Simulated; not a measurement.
(100) slab cut from the bulk of IrO2, 15 Å of vacuum:

```xyz
18
Lattice="3.1536 0.0000 0.0000 0.0000 4.4715 0.0000 0.0000 0.0000 27.5594" Properties=species:S:1:pos:R:3 pbc="T T T"
O     1.5768    3.6165    7.5000
O     0.0000    1.3807    8.0257
Ir    1.5768    2.2357    8.8807
O     0.0000    3.0908    9.7357
O     1.5768    0.8550   10.2614
Ir    0.0000    0.0000   11.1165
O     1.5768    3.6165   11.9715
O     0.0000    1.3807   12.4972
Ir    1.5768    2.2357   13.3522
O     0.0000    3.0908   14.2072
O     1.5768    0.8550   14.7329
Ir    0.0000    0.0000   15.5879
O     1.5768    3.6165   16.4430
O     0.0000    1.3807   16.9687
Ir    1.5768    2.2357   17.8237
O     0.0000    3.0908   18.6787
O     1.5768    0.8550   19.2044
Ir    0.0000    0.0000   20.0594
```

Level of theory: DFT PBEsol, scalar-relativistic, plane waves, PAW. Cutoff 420 eV; k points 11×8×1 on the computed 18-atom cell (Γ-centred); Gaussian smearing, width 0.10 eV; no spin polarisation. A dipole correction removes the field between periodic images along c.

This base run converges in 12 iterations with a largest force of 6.514 eV/Å and a work function of 4.96 eV on the top face.

One setting at a time is then changed, some of them on purpose to poor values; changes count from the base run, energies are extrapolated to zero smearing, γ keeps the base's bulk energy, atoms stay where they are, a change of functional drops any dispersion correction, and risky runs are capped at 50 to 100 iterations. The base run carries 0.00 μB a cell. Where the moment changes much, the run ended in another magnetic state, and its other changes belong to that and not to the setting alone.

Q: What happens with no dipole correction, vacuum of 15 Å?

A: It converges in 15 iterations; ΔE (meV/atom) -1.6, Δγ (J/m²) -0.017, largest force (eV/Å) 6.432, largest change of a force (eV/Å) 0.083, moment (μB a cell) 0.00.

Q: What happens with the slab thinned to 6 atoms (same faces, atoms at the bulk's places)?

A: It converges in 10 iterations; ΔE (meV/atom) +758.3, Δγ (J/m²) -0.085, Δφ top (eV) -0.05, largest force (eV/Å) 5.949, moment (μB a cell) 0.00.

Q: What happens with cutoff 700 eV?

A: It converges in 12 iterations; ΔE (meV/atom) -5.6, Δφ top (eV) 0.00, largest force (eV/Å) 6.513, largest change of a force (eV/Å) 0.002, moment (μB a cell) 0.00.

Q: What happens with spin: collinear?

A: It converges in 14 iterations; ΔE (meV/atom) -8.5, Δγ (J/m²) -0.087, Δφ top (eV) -0.01, largest force (eV/Å) 5.847, largest change of a force (eV/Å) 0.679, moment (μB a cell) 0.71.

Q: What happens with dipole correction along a?

A: It converges in 13 iterations; ΔE (meV/atom) -1.1, Δγ (J/m²) -0.012, largest force (eV/Å) 6.474, largest change of a force (eV/Å) 0.698, moment (μB a cell) 0.00. 

Spin-orbit coupling is left out, which matters for the bands of heavy elements. 

Cost: 10 runs of about 15 core-minutes in all, on AMD EPYC 9R45 (Zen 5) (shared hosts).